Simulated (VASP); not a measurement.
# MgSe (Fm-3m) in VASP: notebook

Aim: see how the results for MgSe move with the level of theory and the settings. Levels: HSE06, HSE03, PBE0, r2SCAN-EpsX. Tasks: band structure.

Program: VASP 6.6.1. These are calculated values, not measurements. Logs are shortened: lines on timing, memory, paths and dates and some standing lists are left out, and cuts for length are marked.

## (1) The structure

It takes space group Fm-3m (No. 225, cubic). The conventional cell has a = 5.451 Å, b = 5.451 Å, c = 5.451 Å, α = 90.00°, β = 90.00°, γ = 90.00°. Se (site symmetry m-3m) has 6 Mg at 2.73 Å as nearest neighbours. Mg (site symmetry m-3m) has 6 Se at 2.73 Å as nearest neighbours.

## (2) Band structure, HSE06

The input, POSCAR:

```
MgSe
1.0
    0.0000000000      2.7255000000      2.7255000000
    2.7255000000      0.0000000000      2.7255000000
    2.7255000000      2.7255000000      0.0000000000
Se Mg
1 1
Direct
    0.5000000000      0.5000000000      0.5000000000
    0.0000000000      0.0000000000      0.0000000000
```

The input, INCAR.step1:

```
ALGO     = Normal         # electronic algorithm
EDIFF    = 1E-5           # SCF threshold, eV
ENCUT    = 520            # plane-wave cutoff, eV
GGA      = PE             # functional
ISIF     = 2              # what is computed and relaxed
ISMEAR   = 0              # smearing method
KPAR     = 4            
LASPH    = True           # aspherical terms in the spheres
LCHARG   = False          # write CHGCAR
LREAL    = False          # projectors in reciprocal space
LWAVE    = True           # write WAVECAR
NBANDS   = 11             # bands
NELM     = 80             # most SCF steps
PREC     = Accurate       # precision mode
SIGMA    = 0.02           # smearing width, eV
```

The input, INCAR.step2:

```
ALGO     = Normal         # electronic algorithm
EDIFF    = 1E-6           # SCF threshold, eV
ENCUT    = 520            # plane-wave cutoff, eV
GGA      = PE             # functional
HFSCREEN = 0.2            # screening, 1/A
ISIF     = 2              # what is computed and relaxed
ISMEAR   = 0              # smearing method
ISTART   = 1            
KPAR     = 4            
LASPH    = True           # aspherical terms in the spheres
LCHARG   = False          # write CHGCAR
LHFCALC  = True           # exact exchange
LREAL    = False          # projectors in reciprocal space
LWAVE    = False          # write WAVECAR
NBANDS   = 11             # bands
NELM     = 80             # most SCF steps
PREC     = Accurate       # precision mode
PRECFOCK = Fast         
SIGMA    = 0.02           # smearing width, eV
```

The input, KPOINTS:

```
k-points
0
Gamma
  6 6 6
```

The input, KPOINTS_OPT:

```
path GXWKGLUWLK,UX
12
line-mode
reciprocal
 0.0000000000  0.0000000000  0.0000000000  G
 0.5000000000  0.0000000000  0.5000000000  X

 0.5000000000  0.0000000000  0.5000000000  X
 0.5000000000  0.2500000000  0.7500000000  W

 0.5000000000  0.2500000000  0.7500000000  W
 0.3750000000  0.3750000000  0.7500000000  K

 0.3750000000  0.3750000000  0.7500000000  K
 0.0000000000  0.0000000000  0.0000000000  G

 0.0000000000  0.0000000000  0.0000000000  G
 0.5000000000  0.5000000000  0.5000000000  L

 0.5000000000  0.5000000000  0.5000000000  L
 0.6250000000  0.2500000000  0.6250000000  U

 0.6250000000  0.2500000000  0.6250000000  U
 0.5000000000  0.2500000000  0.7500000000  W

 0.5000000000  0.2500000000  0.7500000000  W
 0.5000000000  0.5000000000  0.5000000000  L

 0.5000000000  0.5000000000  0.5000000000  L
 0.3750000000  0.3750000000  0.7500000000  K

 0.6250000000  0.2500000000  0.6250000000  U
 0.5000000000  0.0000000000  0.5000000000  X
```

Potentials or basis: VASP PAW PBE potentials, release 64 (Se, Mg).

Run with:

```console
$ cat potpaw_PBE.64/Se/POTCAR potpaw_PBE.64/Mg/POTCAR > POTCAR
$ cp INCAR.step1 INCAR
$ mpirun -np 4 vasp_std > vasp.out
$ cp INCAR.step2 INCAR
$ mpirun -np 4 vasp_std > vasp.out
```

OUTCAR:

```text
EDIFF = 1E-6
   ENCUT = 520
   GGA = PE
   HFSCREEN = 0.2
   ISIF = 2
   ISMEAR = 0
   ISTART = 1
   LASPH = True
   LHFCALC = True
   LREAL = False
   NELM = 80
   PREC = Accurate
   PRECFOCK = Fast

 ion  position               nearest neighbor table
   1  0.500  0.500  0.500-   2 2.73   2 2.73   2 2.73   2 2.73   2 2.73   2 2.73
   2  0.000  0.000  0.000-   1 2.73   1 2.73   1 2.73   1 2.73   1 2.73   1 2.73

  LATTYP: Found a face centered cubic cell.
 ALAT       =     5.4510000000

  Lattice vectors:

 A1 = (   0.0000000000,   2.7255000000,   2.7255000000)
 A2 = (   2.7255000000,   0.0000000000,   2.7255000000)
 A3 = (   2.7255000000,   2.7255000000,   0.0000000000)

Analysis of symmetry for initial positions (statically):
=====================================================================
 Subroutine PRICEL returns:
 Original cell was already a primitive cell.

 Routine SETGRP: Setting up the symmetry group for a
 face centered cubic supercell.

 Subroutine GETGRP returns: Found 48 space group operations
 (whereof 48 operations were pure point group operations)
 out of a pool of 48 trial point group operations.

The static configuration has the point symmetry O_h .

Analysis of symmetry for dynamics (positions and initial velocities):
=====================================================================
 Subroutine PRICEL returns:
 Original cell was already a primitive cell.

 Routine SETGRP: Setting up the symmetry group for a
 face centered cubic supercell.

 Subroutine GETGRP returns: Found 48 space group operations
 (whereof 48 operations were pure point group operations)
 out of a pool of 48 trial point group operations.

The dynamic configuration has the point symmetry O_h .

 Subroutine INISYM returns: Found 48 space group operations
 (whereof 48 operations are pure point group operations),
 and found     1 'primitive' translations

----------------------------------------------------------------------------------------

                                     Primitive cell

  volume of cell :      40.4919

  direct lattice vectors                    reciprocal lattice vectors
     0.000000000  2.725500000  2.725500000    -0.183452578  0.183452578  0.183452578
     2.725500000  0.000000000  2.725500000     0.183452578 -0.183452578  0.183452578
     2.725500000  2.725500000  0.000000000     0.183452578  0.183452578 -0.183452578

  length of vectors
     3.854439064  3.854439064  3.854439064     0.317749185  0.317749185  0.317749185

  position of ions in fractional coordinates (direct lattice)
     0.500000000  0.500000000  0.500000000
     0.000000000  0.000000000  0.000000000

  ion indices of the primitive-cell ions
   primitive index   ion index
                 1           1
                 2           2

----------------------------------------------------------------------------------------

 KPOINTS: k-points

Automatic generation of k-mesh.
 Grid dimensions read from file:
 generate k-points for:    6    6    6

 Generating k-lattice:

  Cartesian coordinates                     Fractional coordinates (reciprocal lattice)
    -0.030575430  0.030575430  0.030575430     0.166666667  0.000000000  0.000000000
     0.030575430 -0.030575430  0.030575430     0.000000000  0.166666667  0.000000000
     0.030575430  0.030575430 -0.030575430     0.000000000  0.000000000  0.166666667

  Length of vectors
     0.052958198  0.052958198  0.052958198

  Shift w.r.t. Gamma in fractional coordinates (k-lattice)
     0.000000000  0.000000000  0.000000000

 Subroutine IBZKPT returns following result:
 ===========================================

 Found     16 irreducible k-points:

 Following reciprocal coordinates:
            Coordinates               Weight
  0.000000  0.000000  0.000000      1.000000
  0.166667  0.000000  0.000000      8.000000
  0.333333  0.000000  0.000000      8.000000
  0.500000  0.000000  0.000000      4.000000
  0.166667  0.166667  0.000000      6.000000
  0.333333  0.166667  0.000000     24.000000
[... 8 lines left out ...]
 -0.333333  0.333333  0.166667     24.000000
 -0.333333  0.500000  0.166667     12.000000
   k-points           NKPTS =     16   k-points in BZ     NKDIM =    216   number of bands    NBANDS=     11
   number of dos      NEDOS =    301   number of ions     NIONS =      2
   total plane-waves  NPLWV =  27000
   dimension x,y,z NGX =    30 NGY =   30 NGZ =   30
   dimension x,y,z NGXF=    60 NGYF=   60 NGZF=   60
   ions per type =               1   1
   NGX,Y,Z   is equivalent  to a cutoff of  12.94, 12.94, 12.94 a.u.
   NGXF,Y,Z  is equivalent  to a cutoff of  25.88, 25.88, 25.88 a.u.
 SYSTEM =  unknown system
   PREC   = accura    normal or accurate (medium, high low for compatibility)
   ISTART =      1    job   : 0-new  1-cont  2-samecut
   ICHARG =      0    charge: 1-file 2-atom 10-const
   ISPIN  =      1    spin polarized calculation?
   LNONCOLLINEAR =      F non collinear calculations
   LSORBIT =      F    spin-orbit coupling
   LASPH  =      T    aspherical Exc in radial PAW
   ENCUT  =  520.0 eV  38.22 Ry    6.18 a.u.   7.17  7.17  7.17*2*pi/ulx,y,z
   NELM   =     80;   NELMIN=  2; NELMDL=  0     # of ELM steps
   EDIFF  = 0.1E-05   stopping-criterion for ELM
   LREAL  =      F    real-space projection
   EDIFFG = 0.1E-04   stopping-criterion for IOM
   NSW    =      0    number of steps for IOM
   IBRION =     -1    ionic relax: 0-MD 1-quasi-New 2-CG
   NFREE  =      0    steps in history (QN), initial steepest desc. (CG)
   ISIF   =      2    stress and relaxation
   ISYM   =      3    0-nonsym 1-usesym 2-fastsym
   POTIM  = 0.5000    time-step for ionic-motion
   TEBEG  =    0.0;   TEEND  =   0.0 temperature during run
   PSTRESS=    0.0 pullay stress
   NELECT =       8.0000    total number of electrons
   NUPDOWN=      -1.0000    fix difference up-down
   EMIN   =  10.00;   EMAX   =-10.00  energy-range for DOS
   EFERMI =   0.00;   METHOD = LEGACY
   ISMEAR =     0;   SIGMA  =   0.02  broadening in eV -4-tet -1-fermi 0-gaus
   EFERMI_NEDOS =   21; number of points for ismear=-14 and -15
   IALGO  =     38    algorithm
   IMIX   =      1    mixing-type and parameters
     AMIX     =   0.40;   BMIX     =  1.00
     AMIX_MAG =   1.60;   BMIX_MAG =  1.00
  volume/ion in A,a.u.               =      20.25       136.63
  Fermi-wavevector in a.u.,A,eV,Ry     =   0.953488  1.801831 12.369596  0.909140
  Thomas-Fermi vector in A             =   2.082148
   LORBIT       =      0    0 simple, 1 ext, 2 COOP (PROOUT), +10 PAW based schemes
   GGA     = PE    functional components
   LHFCALC =     T    Hartree Fock is set to
   PRECFOCK=fast      Normal, Fast or Accurate (Low or Medium for compatibility)
   ENCUT4O =  -1.0   cutoff for four orbital integrals eV
   NKREDX  =     1    reduce k-point grid by
   NKREDY  =     1    reduce k-point grid by
   NKREDZ  =     1    reduce k-point grid by
   AEXX    =    0.2500 exact exchange contribution
   HFSCREEN=    0.2000 screening length (either q_TF or 0.3 A-1)
   HFSCREENC=   0.2000 screening length for correlation (either q_TF or 0.3 A-1)
   ENCUTFOCK=  -1.0 apply spherical cutoff to Coloumb kernel
   IVDW    =     0    specifies the selected vdW correction
   LEPSILON=     F    determine dielectric tensor
   LRPA    =     F    only Hartree local field effects (RPA)
 non-spin polarized calculation
 Gauss-broadening in eV      SIGMA  =   0.02
  energy-cutoff  :      520.00
  volume of cell :       40.49
 maximum number of plane-waves:      1113
 NGX is ok and might be reduce to    30
  NGX = 16; NGY = 16; NGZ = 16

 number of electron       8.0000001 magnetization

 Free energy of the ion-electron system (eV)
  ---------------------------------------------------
  ext. energy  EPLUGINS =         0.00000000
  ---------------------------------------------------
  free energy    TOTEN  =        -8.78521071 eV

  energy without entropy =       -8.78521071  energy(sigma->0) =       -8.78521071

 E-fermi :   2.7239     XC(G=0):  -7.8815

 val. band max:        2.6208559328   @ k =   0.0000   0.0000   0.0000
 cond. band min:       5.2871656478   @ k =   0.5000   0.5000   0.0000
 fundamental gap:      2.6663097149
 Fermi energy:         2.7238753800

 k-point     1 :       0.0000    0.0000    0.0000
  band No.  band energies     occupation
      1     -11.5530      2.00000
      2       2.6209      2.00000
      3       2.6209      2.00000
      4       2.6209      2.00000
      5       6.2224      0.00000
      6      11.0758      0.00000
      7      11.0758      0.00000
      8      11.0758      0.00000
      9      13.7959      0.00000
     10      13.7959      0.00000
     11      14.7317      0.00000

 k-point     2 :       0.1667    0.0000    0.0000
  band No.  band energies     occupation
      1     -11.2948      2.00000
      2       0.7062      2.00000
      3       2.4389      2.00000
      4       2.4389      2.00000
      5       7.5225      0.00000
      6      10.8166      0.00000
      7      11.2916      0.00000
      8      11.2916      0.00000
      9      12.6856      0.00000
     10      12.6856      0.00000
     11      14.4375      0.00000

 k-point     3 :       0.3333    0.0000    0.0000
  band No.  band energies     occupation
      1     -10.6801      2.00000
      2      -1.7271      2.00000
      3       2.1240      2.00000
      4       2.1240      2.00000
      5       7.5902      0.00000
      6      10.2262      0.00000
      7      10.2262      0.00000
      8      12.5247      0.00000
      9      13.7797      0.00000
     10      14.6486      0.00000
     11      14.6486      0.00000
[... 155 lines left out ...]
 k-point    15 :      -0.3333    0.3333    0.1667
  band No.  band energies     occupation
      1     -10.0012      2.00000
      2      -1.7788      2.00000
      3      -0.4247      2.00000
      4       0.8065      2.00000
      5       8.1604      0.00000
      6       9.6518      0.00000
      7      12.0827      0.00000
      8      12.1119      0.00000
      9      14.9470      0.00000
     10      16.6190      0.00000
     11      19.2029      0.00000

 k-point    16 :      -0.3333    0.5000    0.1667
  band No.  band energies     occupation
      1      -9.9013      2.00000
      2      -1.5624      2.00000
      3      -0.2900      2.00000
      4       0.0706      2.00000
      5       7.1391      0.00000
      6       9.3850      0.00000
      7      12.0295      0.00000
      8      13.3163      0.00000
      9      16.6696      0.00000
     10      17.9474      0.00000
     11      18.7052      0.00000

------------------------ aborting loop because EDIFF is reached ----------------------------------------

  FORCE on cell =-STRESS in cart. coord.  units (eV):
  Direction    XX          YY          ZZ          XY          YZ          ZX
  --------------------------------------------------------------------------------------
  -------------------------------------------------------------------------------------
  Total        0.0563415      0.0563415      0.0563415      0.0000000     -0.0000000      0.0000000
  in kB        2.2293114      2.2293114      2.2293114      0.0000000     -0.0000000      0.0000000
  external PRESSURE =       2.2293114 kB  Pullay stress =       0.0000000 kB

 VOLUME and BASIS-vectors are now :
 -----------------------------------------------------------------------------
  energy-cutoff  :      520.00
  volume of cell :       40.49
      direct lattice vectors                 reciprocal lattice vectors
     0.000000000  2.725500000  2.725500000    -0.183452578  0.183452578  0.183452578
     2.725500000  0.000000000  2.725500000     0.183452578 -0.183452578  0.183452578
     2.725500000  2.725500000  0.000000000     0.183452578  0.183452578 -0.183452578

 POSITION                                       TOTAL-FORCE (eV/Angst)
 -----------------------------------------------------------------------------------
      2.72550      2.72550      2.72550        -0.000000      0.000000     -0.000000
      0.00000      0.00000      0.00000         0.000000     -0.000000      0.000000
 -----------------------------------------------------------------------------------
    total drift:                                0.000000      0.000001      0.000001

  FREE ENERGIE OF THE ION-ELECTRON SYSTEM (eV)
  ---------------------------------------------------
  free  energy   TOTEN  =        -8.7852107119 eV

  energy  without entropy=       -8.7852107119  energy(sigma->0) =       -8.78521071
```

It took 4.1 min on 4 MPI ranks of Intel Xeon 6975P-C (Granite Rapids), shared host; peak memory 0.33 GiB.

What came out:

```yaml
Free_energy: -8.7852 eV
Pressure: 0.2 GPa
Band_gap_on_the_k_mesh: 2.67 eV, indirect (least direct gap 3.60 eV)
Band_gap_along_the_path: 2.67 eV, indirect (least direct gap 3.60 eV)
```

Levels at the corners of the path, in eV from the valence-band top:
```tsv
point	band 1	band 2	band 3	band 4	band 5	band 6	band 7	band 8
Γ	-14.17	0.00	0.00	0.00	3.60	8.46	8.46	8.46
X	-12.55	-4.67	-1.95	-1.95	2.67	4.82	13.17	13.63
X	-12.55	-4.67	-1.95	-1.95	2.67	4.82	13.17	13.63
W	-12.51	-3.61	-3.61	-2.71	5.53	8.12	8.64	8.64
W	-12.51	-3.61	-3.61	-2.71	5.53	8.12	8.64	8.64
K	-12.56	-4.12	-3.60	-1.56	3.95	7.30	10.17	11.10
K	-12.56	-4.12	-3.60	-1.56	3.95	7.30	10.17	11.10
Γ	-14.17	0.00	0.00	0.00	3.60	8.46	8.46	8.46
Γ	-14.17	0.00	0.00	0.00	3.60	8.46	8.46	8.46
L	-12.92	-5.40	-0.64	-0.64	4.76	7.13	7.13	9.94
L	-12.92	-5.40	-0.64	-0.64	4.76	7.13	7.13	9.94
U	-12.56	-4.12	-3.60	-1.56	3.95	7.30	10.17	11.10
U	-12.56	-4.12	-3.60	-1.56	3.95	7.30	10.17	11.10
W	-12.51	-3.61	-3.61	-2.71	5.53	8.12	8.64	8.64
W	-12.51	-3.61	-3.61	-2.71	5.53	8.12	8.64	8.64
L	-12.92	-5.40	-0.64	-0.64	4.76	7.13	7.13	9.94
L	-12.92	-5.40	-0.64	-0.64	4.76	7.13	7.13	9.94
K	-12.56	-4.12	-3.60	-1.56	3.95	7.30	10.17	11.10
U	-12.56	-4.12	-3.60	-1.56	3.95	7.30	10.17	11.10
X	-12.55	-4.67	-1.95	-1.95	2.67	4.82	13.17	13.63
```

Caveat: the PAW data sets were made with another functional, which shifts forces and pressure a little.

## (3) Band structure, HSE03

POSCAR is that of step 2.

INCAR.step1 is that of step 2.

INCAR.step2, as its differences from that of step 2:

```diff
@@ -4,3 +4,3 @@
 GGA      = PE             # functional
-HFSCREEN = 0.2            # screening, 1/A
+HFSCREEN = 0.3            # screening, 1/A
 ISIF     = 2              # what is computed and relaxed
```

KPOINTS is that of step 2.

KPOINTS_OPT is that of step 2.

Potentials or basis: VASP PAW PBE potentials, release 64 (Se, Mg).

Run with:

```console
$ cat potpaw_PBE.64/Se/POTCAR potpaw_PBE.64/Mg/POTCAR > POTCAR
$ cp INCAR.step1 INCAR
$ mpirun -np 4 vasp_std > vasp.out
$ cp INCAR.step2 INCAR
$ mpirun -np 4 vasp_std > vasp.out
```

Run time: 3.8 min. Hardware: 4 MPI ranks of Intel Xeon 6975P-C (Granite Rapids), shared host; peak memory 0.33 GiB.

It converged, with:

- Free energy: -8.5556 eV
- Pressure: 0.4 GPa
- Band gap on the k mesh: 2.46 eV, indirect (least direct gap 3.40 eV)
- Band gap along the path: 2.46 eV, indirect (least direct gap 3.40 eV)

Levels at the corners of the path, in eV from the valence-band top:
```
point  band 1  band 2  band 3  band 4  band 5  band 6  band 7  band 8  band 9
    Γ  -14.08    0.00    0.00    0.00    3.40    8.22    8.22    8.22   10.91
    X  -12.47   -4.59   -1.92   -1.92    2.46    4.61   12.89   13.35   13.35
    X  -12.47   -4.59   -1.92   -1.92    2.46    4.61   12.89   13.35   13.35
    W  -12.43   -3.56   -3.56   -2.68    5.29    7.87    8.40    8.40   14.30
    W  -12.43   -3.56   -3.56   -2.68    5.29    7.87    8.40    8.40   14.30
    K  -12.47   -4.05   -3.55   -1.54    3.73    7.06    9.90   10.84   11.52
    K  -12.47   -4.05   -3.55   -1.54    3.73    7.06    9.90   10.84   11.52
    Γ  -14.08    0.00    0.00    0.00    3.40    8.22    8.22    8.22   10.91
    Γ  -14.08    0.00    0.00    0.00    3.40    8.22    8.22    8.22   10.91
    L  -12.83   -5.31   -0.63   -0.63    4.55    6.90    6.90    9.67   12.52
    L  -12.83   -5.31   -0.63   -0.63    4.55    6.90    6.90    9.67   12.52
    U  -12.47   -4.05   -3.55   -1.54    3.73    7.06    9.90   10.84   11.52
    U  -12.47   -4.05   -3.55   -1.54    3.73    7.06    9.90   10.84   11.52
    W  -12.43   -3.56   -3.56   -2.68    5.29    7.87    8.40    8.40   14.30
    W  -12.43   -3.56   -3.56   -2.68    5.29    7.87    8.40    8.40   14.30
    L  -12.83   -5.31   -0.63   -0.63    4.55    6.90    6.90    9.67   12.52
    L  -12.83   -5.31   -0.63   -0.63    4.55    6.90    6.90    9.67   12.52
    K  -12.47   -4.05   -3.55   -1.54    3.73    7.06    9.90   10.84   11.52
    U  -12.47   -4.05   -3.55   -1.54    3.73    7.06    9.90   10.84   11.52
    X  -12.47   -4.59   -1.92   -1.92    2.46    4.61   12.89   13.35   13.35
```

Caveat: the PAW data sets were made with another functional, which shifts forces and pressure a little.

[end of part 1 of 2]
